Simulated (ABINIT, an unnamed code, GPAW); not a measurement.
# One calculation of ZrTiN2, 3 ways

```
Zr Ti N
1.0
     1.57391    0.90870    5.11815
    -1.57391    0.90870    5.11815
     0.00000   -1.81740    5.11815
Zr Ti N
1 1 2
Direct
  0.50000 0.50000 0.50000
  0.00000 0.00000 0.00000
  0.25633 0.25633 0.25633
  0.74367 0.74367 0.74367
```

The cell comes from a database or a generator and needn't be the stable form of this composition.

Alike in all runs: task single point; functional PBEsol; k mesh 10 × 10 × 10; occupations fermi-dirac, width 0.05 eV; no spin polarisation; no spin-orbit coupling. Pressure is positive in compression and, in plane waves, holds the error of the finite cutoff.

```json
{"program and potentials": "GPAW, PAW data sets generated for this functional", "plane-wave cutoff (eV)": "800", "notes": "-", "pressure (GPa)": "-11.29", "largest force (eV/Å)": "0.314"}
{"program and potentials": "ABINIT, PseudoDojo NC SR PBEsol v0.4.1 standard", "plane-wave cutoff (eV)": "1143", "notes": "-", "pressure (GPa)": "-10.20", "largest force (eV/Å)": "0.177"}
{"program and potentials": "unnamed code, all-electron LAPW, scalar-relativistic", "plane-wave cutoff (eV)": "-", "notes": "-", "pressure (GPa)": "-10.35", "largest force (eV/Å)": "0.201"}
```

Force on atom 3 (N), eV/Å:

```csv
program and potentials,x,y,z
"GPAW, PAW data sets generated for this functional",0.000,0.000,-0.314
"ABINIT, PseudoDojo NC SR PBEsol v0.4.1 standard",0.000,0.000,-0.177
"unnamed code, all-electron LAPW, scalar-relativistic",0.000,0.000,-0.201
```

The pressure spans -11.29 (GPAW, PAW data sets generated for this functional) to -10.20 GPa (ABINIT, PseudoDojo NC SR PBEsol v0.4.1 standard), with all-electron results at -10.35. The cell lies far from this level's equilibrium.

The functional is the same throughout but for its coding, so the spread measures potentials, basis and numerics; runs on potential files found faulty are left out.

All three calculations put the cell under tension, so it would contract on relaxation. The nitrogen layers already sit closer to titanium than to zirconium, as expected from the smaller size of titanium within the same group. The remaining force nevertheless pushes nitrogen back towards the zirconium layer, so at this fixed cell the offset is somewhat too large. Since the metal–nitrogen bonds combine ionic attraction with directional overlap of metal d and nitrogen p states, the preferred offset probably depends on the cell shape as well as on the ionic sizes.

The sign of the pressure and the direction of the force are robust, but the size of the force is less so. ABINIT stays close to the all-electron values for both quantities, whereas GPAW gives a clearly larger force, 0.314 against 0.201 eV/Å, possibly because of its data sets or numerical grids. The force at this cell doesn't establish the final nitrogen position, because contraction would shift the balance between the two metal layers.

Wall-clock times with 4 atoms in the input: PBEsol single point in the unnamed code, 35 s on 2 threads of Arm Neoverse V2. The times give a sense of scale. The hosts were shared with other jobs. The unnamed code was a development build.
